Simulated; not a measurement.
CdTe, one cell by several methods

```
CELL_PARAMETERS angstrom
4.77227 0.00000 0.00000
-2.38613 4.13290 0.00000
0.00000 0.00000 7.60243
ATOMIC_POSITIONS crystal
Cd 0.33333 0.66667 0.00036
Cd 0.66667 0.33333 0.50036
Te 0.33333 0.66667 0.37464
Te 0.66667 0.33333 0.87464
```

Atom numbers follow the list: Cd1, Cd2, Te3, Te4.

The cell is the one relaxed in the Materials Project (mp-12779), not relaxed further here; entries there can be hypothetical. The listed cell was then made from it by scaling, straining or moving an atom.

Spin–orbit coupling is left out, though it moves levels of the heavy atoms by tenths of an eV or more.

All numbers are computed: DFT, PBE, PAW with the program's default frozen-core files, scalar-relativistic; DFT, PBE, all-electron PAW with datasets made for the crystal, scalar-relativistic; DFT, PBE, all-electron LAPW, scalar-relativistic.

For PAW: a Γ-centred 8×8×4 k mesh, Fermi–Dirac smearing of 0.01 eV, cutoff 420 eV, no spin polarisation. The crystal-made all-electron datasets (AE datasets) take a cutoff of 240 eV at this cell. LAPW targets a basis error of 0.5 meV/atom. The runs share mesh, smearing and spin set-up. Plane-wave (PAW) pressures include the program's estimate of the Pulay term.

Stress and pressure are positive in compression.

The change that made this cell: equal xx and yy strain of +3 %.

No spin–orbit coupling: at heavy atoms the gradients can be off by tens of per cent for that reason.

```tsv
quantity	PAW	AE datasets	LAPW
pressure (GPa)	-1.01	-1.00	-1.00
stress xx (GPa)	-1.57	-1.57	-1.57
stress zz (GPa)	0.13	0.14	0.14
force on Cd1, z (eV/Å)	-0.150	-0.150	-0.150
force on Te3, z (eV/Å)	0.150	0.150	0.150
band gap (eV)	0.542	0.542	0.542
field gradient Vzz at Cd1 (10²¹ V/m²)	-1.64	-1.66	–
```

PAW's pressure differs from the LAPW value by about 0.01 GPa or less.

Timing: 3 timed runs behind this (inputs of 4 atoms) took 12 to 72 s of wall time each, on one thread of Intel Xeon 6975P-C (Granite Rapids). Launch command: `dft run input.yaml --threads 1 --pin off --max-ram 4096MiB --backend cpu --events-out ev --progress --plain --runs-dir out`. The hosts were shared with other jobs. The program was a development build.
